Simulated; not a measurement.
CrN:

```
Cr N
1.0
     2.67179    0.00000    0.00000
    -1.33589    2.31383    0.00000
     0.00000    0.00000    2.57894
Cr N
1 1
Direct
  0.66667 0.33333 0.50000
  0.33333 0.66667 0.00000
```

The cell comes from a database or a generator and needn't be the stable form of this composition.

Base run:

```yaml
Program: an electronic-structure code
Functional: PBE
Potentials_or_basis: built-in PAW
Cutoff: "420 eV (not typed: the program's choice for these potentials)"
k_mesh: 10 × 10 × 9
Occupations: fermi-dirac, width 0.05 eV
Spin: collinear spin, ferromagnetic start
Starting_moments: "[4.5, 0.0] μB"
Fixed_moment: 4.5 μB
```

Its results: pressure 119.8 GPa; site moments Cr +2.92; N +0.68 μB.

Question: The run is repeated on the same cell with these changes: fixed moment from 4.5 μB to 1.5 μB; moments at the start from [4.5, 0.0] to [1.5, 0.0]. What comes out?

Answer: Pressure 21.6 GPa; site moments Cr +1.31; N -0.07 μB.

Caveats: the total moment is fixed, so each spin has its own Fermi level; a cell with one magnetic atom can't hold antiferromagnetic order, which such compounds often take; the thresholds are loose for stress; the pressure on the cell as given is tens of GPa (some runs).

Run times: two timed runs behind this (PBE single point; inputs of 2 atoms) took 1.6 s of wall time each, on 2 threads of Intel Xeon Platinum 8375C (Ice Lake). Launch command: `dft run input.yaml --threads 2 --pin off --max-ram 5632MiB --backend cpu --events-out ev --progress --plain --runs-dir out`. The hosts were shared, and the program was a development build.
